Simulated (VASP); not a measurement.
**TaRu: relaxation of cell and atoms with PBEsol**

Crystal: TaRu.

```
CELL_PARAMETERS angstrom
3.05634 0.00000 0.00000
0.00000 3.05634 0.00000
0.00000 0.00000 3.42260
ATOMIC_POSITIONS crystal
Ta 0.50000 0.50000 0.50000
Ru 0.00000 0.00000 0.00000
```

```yaml
Program: VASP 6.6.1
Task: relaxation of cell and atoms
Functional: PBEsol
Potentials_or_basis: VASP PAW PBE potentials, release 64 (Ta_pv, Ru_pv)
Cutoff: 600 eV
k_mesh: 14 × 14 × 12
Occupations: gaussian, width 0.1 eV
Spin: no spin polarisation
Dipole_correction: no
Further_INCAR_settings: ALGO = Fast; EDIFF = 1e-07; IBRION = 2; EDIFFG = -0.005; NSW = 70; ISIF = 3
```

- Relaxed volume: 15.49 Å³/atom
- Relaxed cell: a = 3.024 Å, b = 3.024 Å, c = 3.388 Å, α = 90.00°, β = 90.00°, γ = 90.00°
- Space group after relaxing (to 0.05 Å): P4/mmm (No. 123)
- Energy gained by relaxing: 12.8 meV/atom
- Ionic steps: 4
- Pressure after relaxing: 0.0 GPa
- Band gap on the k mesh: none (metal or under the smearing width)

Step by step:
```tsv
step	energy change (eV)	largest force (eV/Å)	pressure (GPa)	volume (Å³)
1	0.0000	0.0000	-8.06	31.97
2	0.1924	0.0000	29.15	28.39
3	-0.0255	0.0000	-0.30	31.02
4	-0.0256	0.0000	-0.02	30.99
```

Final structure:
```cif
data_structure
_symmetry_space_group_name_H-M 'P 1'
_symmetry_Int_Tables_number 1
_cell_length_a 3.0245
_cell_length_b 3.0245
_cell_length_c 3.3876
_cell_angle_alpha 90.000
_cell_angle_beta 90.000
_cell_angle_gamma 90.000
_cell_volume 30.99
loop_
_atom_site_label
_atom_site_type_symbol
_atom_site_fract_x
_atom_site_fract_y
_atom_site_fract_z
_atom_site_occupancy
Ta1 Ta 0.50000 0.50000 0.50000 1
Ru1 Ru 0.00000 0.00000 0.00000 1
```

Levels at points of the mesh, in eV from the Fermi level:
```tsv
k point	band 10	band 11	band 12	band 13	band 14	band 15
(0.00, 0.00, 0.00)	-2.38	-2.38	-1.43	0.42	1.90	4.49
(0.50, 0.00, 0.00)	-2.62	-2.09	-1.97	-1.17	-0.73	0.53
(0.50, 0.50, 0.00)	-4.67	0.36	1.28	1.51	1.51	3.17
(0.00, 0.00, 0.50)	-2.60	-1.77	-1.77	-0.76	0.04	0.90
(0.50, 0.00, 0.50)	-3.44	-0.88	0.61	0.67	0.71	1.06
(0.50, 0.50, 0.50)	-3.29	-2.57	-2.57	-0.33	0.40	3.80
```

Run time: 2.9 min on 1 thread of AMD EPYC 9R45 96-Core Processor (Zen 5), with other jobs on the host, peak memory 0.27 GiB.

Caveat: the PAW data sets were made with another functional, which shifts forces and pressure a little. Spin-orbit coupling is left out, which matters for the levels of Ta.
